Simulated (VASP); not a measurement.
# BeSe: single point with PBE

The system is BeSe.

```
CELL_PARAMETERS angstrom
0.00000 2.53500 2.53500
2.53500 0.00000 2.53500
2.53500 2.53500 0.00000
ATOMIC_POSITIONS crystal
Se 0.75000 0.75000 0.75000
Be 0.00000 0.00000 0.00000
```

```yaml
Program: VASP 6.6.1
Task: single point
Functional: PBE
Potentials_or_basis: VASP PAW PBE potentials, release 64 (Se_GW, Be_GW)
Cutoff: 450 eV
k_mesh: 5 × 5 × 5
Occupations: gaussian, width 0.02 eV
Spin: no spin polarisation
```

```json
{"Pressure": "5.7 GPa", "Band gap on the k mesh": "2.77 eV, indirect (least direct gap 4.67 eV)"}
```

Levels at points of the mesh, in eV from the valence-band top:
| k point | band 1 | band 2 | band 3 | band 4 | band 5 | band 6 | band 7 | band 8 |
| --- | --- | --- | --- | --- | --- | --- | --- | --- |
| (0.00, 0.00, 0.00) | -14.09 | 0.00 | 0.00 | 0.00 | 4.67 | 4.99 | 4.99 | 4.99 |

It used 4.4 s of CPU time on 1 thread of Intel(R) Xeon(R) Platinum 8488C (Sapphire Rapids), with other jobs on the host, which was overloaded at the time.

Caveat: the k mesh is coarse (spacing up to 0.43 Å⁻¹), so the values aren't converged; an odd mesh through Γ misses points on the zone boundary, where band edges often lie.
